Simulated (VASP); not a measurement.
Runs of VASP 6.6.1 on VSi11C12 (a cell with a defect). The cell holds a defect, 24 atoms: a = 9.245 Å, b = 6.163 Å, c = 6.163 Å, α = 60.00°, β = 60.00°, γ = 60.00°. 

```csv
task,level,U,fixed moment (μB),cell,k mesh,mesh quality,moment (μB),largest force (eV/Å)
single point,PBEsol+U,V d U = 3 eV,-,as given,2 × 3 × 3,coarse,0.00,(b)
relaxation of the atoms,PBEsol+U,V d U = 3 eV,1,"atoms relaxed from: atoms moved at random, drawn with an rms of 0.05 Å",2 × 3 × 3,coarse,1.00,0.03
single point,PBEsol,-,1,as given,2 × 3 × 3,coarse,1.00,0.56
single point,PBEsol+U,V d U = 5 eV,1,as given,2 × 3 × 3,coarse,1.00,(a)
single point,PBEsol+U,V d U = 3 eV,1,as given,3 × 4 × 4,not flagged,1.00,0.12
```

Alike in all rows: potentials or basis VASP PAW PBE potentials, release 64 (V_sv, Si, C); spin collinear, ferromagnetic start; cutoff (eV) 450; smearing gaussian 0.03 eV.

Task: Estimate the missing entries.

Result: (a) 0.27; (b) 0.50.

Caveats: some runs use coarse meshes; the PAW data sets were made with another functional, which shifts forces and pressure a little; the U is typed as a test and isn't derived for this compound (some runs); the total moment is fixed, so each spin has its own Fermi level (some runs).

Wall time of the runs with 24 atoms in the input: PBEsol single point, 2.5 min; PBEsol+U single point (3 runs), 4 to 8.7 min each; PBEsol+U relaxation, 20 min. They ran on 4 MPI ranks of Intel Xeon Platinum 8559C (Emerald Rapids). Launch command: `mpirun -np 4 vasp_std > vasp.out`. The times give a sense of scale, and aren't a controlled comparison. The hosts were shared with other jobs.
